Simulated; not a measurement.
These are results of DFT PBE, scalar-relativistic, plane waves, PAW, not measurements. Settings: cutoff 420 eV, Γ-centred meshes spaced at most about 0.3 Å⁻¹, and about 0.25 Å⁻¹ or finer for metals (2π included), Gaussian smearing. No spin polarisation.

Each guess is relaxed in cell and atoms at zero pressure, on a coarse mesh first where it starts far from rest and then on a converged one. The steps can't lower the symmetry of the start, but it can rise. Energies are static (0 K, no zero-point motion).

Two unrelaxed guesses for BiTe:

A.

```cif
data_structure
_symmetry_space_group_name_H-M 'P-6m2'
_symmetry_Int_Tables_number 187
_cell_length_a 3.9496
_cell_length_b 3.9496
_cell_length_c 5.0269
_cell_angle_alpha 90.000
_cell_angle_beta 90.000
_cell_angle_gamma 120.000
_cell_volume 67.91
loop_
_atom_site_label
_atom_site_type_symbol
_atom_site_symmetry_multiplicity
_atom_site_Wyckoff_symbol
_atom_site_fract_x
_atom_site_fract_y
_atom_site_fract_z
_atom_site_occupancy
Bi1 Bi 1 b 0.00000 0.00000 0.50000 1
Te1 Te 1 e 0.66667 0.33333 0.00000 1
```

B.

```cif
data_structure
_symmetry_space_group_name_H-M 'P6mm'
_symmetry_Int_Tables_number 183
_cell_length_a 3.6706
_cell_length_b 3.6706
_cell_length_c 5.9296
_cell_angle_alpha 90.000
_cell_angle_beta 90.000
_cell_angle_gamma 120.000
_cell_volume 69.19
loop_
_atom_site_label
_atom_site_type_symbol
_atom_site_symmetry_multiplicity
_atom_site_Wyckoff_symbol
_atom_site_fract_x
_atom_site_fract_y
_atom_site_fract_z
_atom_site_occupancy
Bi1 Bi 1 a 0.00000 0.00000 0.96918 1
Te1 Te 1 a 0.00000 0.00000 0.50514 1
```

Question: Do they relax into the same structure? If not, which is lower?

Answer: No. A ends lower, by 93 meV/atom. A: P-6m2 at 34.0 Å³/atom → P-6m2 (tungsten carbide type) at 33.1 Å³/atom; B: P6mm at 34.6 Å³/atom → P6/mmm at 32.5 Å³/atom. Counting Te atoms around Bi (those within 1.25 times the shortest such distance or 1.15 times the sum of covalent radii), the end of A has Bi 6 and the end of B has Bi 2. End of A. Conventional cell: a = 4.141 Å, c = 4.453 Å. Bi has 6 Te at 3.27 Å; Te is surrounded by 6 Bi at 3.27 Å. End of B. Conventional cell: a = 3.418 Å, c = 6.426 Å. Bi has 2 Te at 3.21 Å and 6 Bi at 3.42 Å; Te has 2 Bi at 3.21 Å and 6 Te at 3.42 Å.

Ends held by symmetry can be saddle points. Neither end is the lowest form computed: that has space group P-3m1 (No. 164), is reached from a cell as deposited in COD and lies 203 meV/atom below the better end. Spin–orbit coupling, which can matter for Bi and Te, is left out. In P-6m2, P6/mmm an odd number of electrons in the primitive cell allows no gap without spin; a larger cell or a magnetic state could open one. Some structure types and database cells were kept out of the candidates from the start, so a known form may be missing.
